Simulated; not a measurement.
Input and command of a calculation (plane waves; scalar-relativistic PAW potentials unless the input names others):

```yaml
crystal:
  lattice:
    - [4.3671061469, 0.0, 0.0]
    - [-2.1835530734, 3.7820248642, 0.0]
    - [0.0, 0.0, 7.273447999]
  atoms:
    - { symbol: "N", position: [0.3333333333, 0.6666666667, 0.3256165305] }
    - { symbol: "N", position: [0.3333333333, 0.6666666667, 0.1743834695] }
    - { symbol: "N", position: [0.6666666667, 0.3333333333, 0.8256165305] }
    - { symbol: "N", position: [0.6666666667, 0.3333333333, 0.6743834695] }
basis:
  ecutwfc: 420
kpoints:
  mp_grid: { grid: [6, 6, 4] }
hamiltonian:
  xc: pbesol
  hubbard: { sites: [{ species: "N", l: p, u_eff: 20.0 }] }
scf:
  occupations: { method: gaussian, width: 0.02 }
  max_iter: 75
output:
  forces: true
  eigenvalues: true
  stress: true
```

```bash
dft run input.yaml --threads 1 --pin off --max-ram 2560MiB --backend cpu --events-out ev --progress --plain --runs-dir out
```

Abridged log:
```
Basis set: ecut = 420 eV, 2347 PW (Γ), exchange–correlation on 60×60×100 points (8 copies of the dense FFT grid, shifted against one another)
Bands: 14, of which v1, the nominal top of the filled ones, is band 10 counted from 1 (9 counted from 0)
Symmetry: 24 space group operations
k-points: 21 of 144
SCF iter   1: F=—  HF=-1455.468836 eV  |F-HF|=—  |Δ(HF+E_count)|=         —  Δρ=7.92e-2  dr2=3.91e0  ethr=3.10e-3  ⟨swp⟩=4.9  Hψ=1590  notcnv=0
SCF iter   2: F=—  HF=-1456.086653 eV  |F-HF|=—  |Δ(HF+E_count)|=   6.18e-1  Δρ=3.67e-2  dr2=6.42e-1  ethr=3.10e-3  ⟨swp⟩=2.9  Hψ=795  notcnv=0
SCF iter   3: F=—  HF=-1456.959736 eV  |F-HF|=—  |Δ(HF+E_count)|=   8.73e-1  Δρ=6.45e-3  dr2=4.00e-2  ethr=3.10e-3  ⟨swp⟩=2.0  Hψ=684  notcnv=0
SCF iter   4: F=—  HF=-1456.986893 eV  |F-HF|=—  |Δ(HF+E_count)|=   2.72e-2  Δρ=8.89e-4  dr2=1.60e-3  ethr=2.00e-4  ⟨swp⟩=2.0  Hψ=650  notcnv=0
SCF iter   5: F=—  HF=-1456.988371 eV  |F-HF|=—  |Δ(HF+E_count)|=   1.48e-3  Δρ=2.28e-4  dr2=1.42e-4  ethr=8.01e-6  ⟨swp⟩=2.2  Hψ=492  notcnv=0
SCF iter   6: F=—  HF=-1456.988554 eV  |F-HF|=—  |Δ(HF+E_count)|=   1.83e-4  Δρ=2.90e-5  dr2=1.31e-6  ethr=7.10e-7  ⟨swp⟩=2.5  Hψ=454  notcnv=0
SCF iter   7: F=—  HF=-1456.988558 eV  |F-HF|=—  |Δ(HF+E_count)|=   3.85e-6  Δρ=3.65e-6  dr2=1.71e-8  ethr=5.00e-10  ⟨swp⟩=6.0  Hψ=1465  notcnv=0
SCF iter   8: F=-1456.988558 eV  HF=-1456.988558 eV  |F-HF|=1.20e-9  |Δ(HF+E_count)|=   5.19e-8  Δρ=5.53e-7  dr2=4.03e-10  ethr=8.54e-11  ⟨swp⟩=2.0  Hψ=936  notcnv=0
SCF 1 converged in 8 iterations: F = -1456.988558 eV  dr2 = 4.03e-10
SCF converged after 8 iterations
Free energy (F): -1456.988558 eV
Harris-Foulkes:  -1456.988558 eV  (|F-HF|=1.20e-9)
Internal energy: -1456.988558 eV  (E = F + TS)
E sigma→0 (E₀):  -1456.988558 eV
Fermi energy:    -3.667112 eV
--- Forces (eV/Å), atoms counted from 1 ---
  atom   1  N      0.00000000     0.00000000    -5.77057011
  atom   2  N      0.00000000     0.00000000     5.77057011
  atom   3  N      0.00000000     0.00000000    -5.77057011
  atom   4  N      0.00000000     0.00000000     5.77057011
--- Stress (GPa, compression-positive) ---
        0.131048       0.000000       0.000000
        0.000000       0.131048       0.000000
        0.000000       0.000000     -16.927612
  P = ⅓ Tr σ = -5.5552 GPa (-55.552 kbar)
Occupation matrices written to <dir>
```

Question: What should be changed?

Answer: The fault is an enormous or negative U (hamiltonian.hubbard: not typed → {"sites": [{"species": "N", "l": "p", "u_eff": 20.0}]}, the first being the value of the sound run). Setting it back cures it. The run converged all the same, with an energy at zero smearing 14.2 eV/atom above the reference's (the Hamiltonian itself differs), pressure -5.56 GPa, largest force 5.771 eV/Å, gap on the mesh 9.15 eV, so convergence alone doesn't show that an input is right. A reference run on usual settings, whose relaxation ended at this geometry, converged, and the end of its own relaxation has pressure 0.05 GPa, largest force 0.006 eV/Å, gap on the mesh 7.34 eV.

It took 3 s on 1 thread of Arm Neoverse V1, on a shared host, peak memory 0.33 GiB.